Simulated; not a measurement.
**What DFT gives for BaAlGeH**

```xyz
4
Lattice="2.1973 3.8059 0.0000 -2.1973 3.8059 0.0000 0.0000 0.0000 5.2759" Properties=species:S:1:pos:R:3 pbc="T T T"
Ba    0.0000    0.0000    0.0000
Al    0.0000    5.0745    2.8463
Ge    0.0000    2.5373    2.4010
H     0.0000    5.0745    4.5916
```

Single point with PBE, no spin polarisation. Cutoff 420 eV, PAW datasets, 9×9×7 Γ-centred k mesh, fermi-dirac filling (width 0.1 eV).

(1) How is the charge shared?

(2) Is it stable against the elements?

(3) What is the band gap?

(4) What does the stress say?

(5) Which atom feels the largest force, and which way?

Origin: a database entry at a rescaled volume.

Results:

(1) Bader charges in e: Ba +1.24, Al +1.56, Ge -2.00, H -0.80. In the mean Al gives up most and Ge takes most.

(2) -0.53 eV an atom against the elements' usual phases (free molecules for gases, crystals otherwise, with no correction for O₂ or N₂), so it is bound against them; other compounds may still compete. Relaxing would lower it.

(3) The gap is 0.80 eV, indirect (the least direct gap found is 1.16 eV). A semilocal functional usually gives too small a gap.

(4) The pressure is -0.8 GPa (compression positive), so with the atoms held at these fractions the cell would first shrink.

(5) The largest is on Ge3: 0.07 eV/Å, components (0.00, 0.00, -0.07). It makes 100° with the line to a nearest neighbour, Al2 at 2.58 Å.

Time and hardware: the run behind this (4 atoms in its input) took 53 s of wall time on one thread (processor not recorded). The program was a development build.
